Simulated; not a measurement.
AsP: what symmetry allows forces and stress to be

```xyz
2
Lattice="1.8426 1.0638 3.3263 -1.8426 1.0638 3.3263 0.0000 -2.1277 3.3263" Properties=species:S:1:pos:R:3 pbc="T T T"
P     0.0000    0.0000    7.7989
As    0.0000    0.0000    2.2700
```

All numbers below come from an electronic-structure code, DFT PBE, scalar-relativistic, plane waves, PAW.

Settings: cutoff 420 eV, Γ-centred mesh 15×15×15 on the computed 2-atom cell, Gaussian smearing of 0.10 eV; no spin polarisation.

This distorted cell has space group R3m, with 6 operations.

Without a calculation: in which directions can each atom feel a force?

A force must be left unchanged by every operation that keeps its atom in place, so it lies in the space that those operations leave fixed. Atoms that the group maps onto each other feel forces of one size.
| atom | site symmetry | operations at the site | equivalent to atom | allowed force (Cartesian) |
| --- | --- | --- | --- | --- |
| P1 | 3m | 6 | 1 | along (0.00, 0.00, 1.00) |
| As2 | 3m | 6 | 2 | along (0.00, 0.00, 1.00) |

That leaves 2 independent force components of 6, tied by 1 condition that the forces sum to zero, so 1 remains. A relaxation in this cell that keeps the symmetry moves the atoms in these directions alone.

And the stress tensor?

It must be invariant under the point group, which leaves 2 independent components: yz, xz, xy vanish; xx = yy.

Do the computed values obey this?

Yes. Forces (eV/Å):
```
P1   0.000  0.000 -0.780
As2  0.000  0.000  0.780
```

Stress (GPa, compression positive, xx yy zz yz xz xy): 1.31 1.31 3.51 0.00 0.00 0.00. The program imposes the same operations on density, forces and stress, so this confirms the analysis and is no independent test of the calculation.

The PBE single point behind this (2 atoms in its input) took 20 s of wall time on one thread (processor not recorded). The program was a development build.
